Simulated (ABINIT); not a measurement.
Runs of ABINIT 10.8.3 (patched build) on ZrB2. Symmetry: P6/mmm, No. 191, hexagonal system. Conventional cell: a = 3.170 Å, b = 3.170 Å, c = 3.533 Å, α = 90.00°, β = 90.00°, γ = 120.00°. Zr (site symmetry 6/mmm) is surrounded by 12 B at 2.54 Å. B (site symmetry -6m2) has 3 B at 1.83 Å as nearest neighbours. 

```tsv
task	level	potentials or basis	spin	cell	k mesh	cutoff (eV)	cell freedom (optcell)	optimiser (ionmov)	cutoff smearing ecutsm (Ha)	force stop (Ha/bohr)	fine-grid cutoff	gap on the mesh (eV)	pressure (GPa)	relaxed volume (Å³/atom)
single point	LDA	PseudoDojo NC SR LDA v0.4.1 standard	off	as given	8 × 8 × 6	762	-	-	-	-	-	none	-	-
single point	PBE	PseudoDojo NC SR PBE v0.4.1 standard	off	cell relaxed	8 × 8 × 6	1034	-	-	-	-	-	none	-0.1	-
relaxation of cell and atoms	LDA	JTH PAW LDA v2.0	off	relaxed	8 × 8 × 6	463	2	2	0.5	2e-05	925.187 eV	none	0.0	(a)
single point	PBEsol	PseudoDojo NC SR PBEsol v0.4.1 standard	off	as given	8 × 8 × 6	925	-	-	-	-	-	none	-3.9	-
single point	LDA-PZ	JTH PAW LDA v2.0	SOC, no magnetisation	cell squeezed	8 × 8 × 6	435	-	-	-	-	870.764 eV	none	1.2	-
positron lifetime	LDA	JTH PAW LDA v2.0	off	cell relaxed at zero pressure by an earlier run	7 × 7 × 6	463	-	-	0.5	-	925.187 eV	none	0.0	-
single point	PBE	unnamed-code NC PBE	off	as given	8 × 8 × 6	844	-	-	-	-	-	none	0.3	-
relaxation of cell and atoms	PBE	PseudoDojo NC SR PBE v0.4.1 standard	off	relaxed	8 × 8 × 6	1034	2	2	0.5	2e-05	-	none	0.0	(b)
```

Alike in all rows: smearing fermi-dirac 0.05 eV.

Q: Estimate the missing entries.

A: (a) 9.89; (b) 10.28.

Caveats: the atomic spheres overlap (some runs); the PAW basis is incomplete for the positron (some runs).

A k mesh can miss the band edges, and rows without SOC leave out spin-orbit coupling on Zr.

A gap of «none» marks a metal or a gap under the smearing width.

Time and hardware: 8 timed runs behind this (inputs of 3 atoms) needed 8.7 s to 3.5 min of wall time each (median 37 s), on one thread of various Arm Neoverse and Intel Xeon processors. Among them: LDA single point, 16 s; PBE single point (2 runs), 18 to 31 s each; PBEsol single point, 43 s; LDA cell relaxation, 55 s; LDA-PZ single point with spin-orbit coupling, 83 s; PBE cell relaxation, 3.5 min. Launch command: `abinit run.abi > log 2>&1`. This isn't a like-for-like benchmark. The hosts were shared with other jobs.
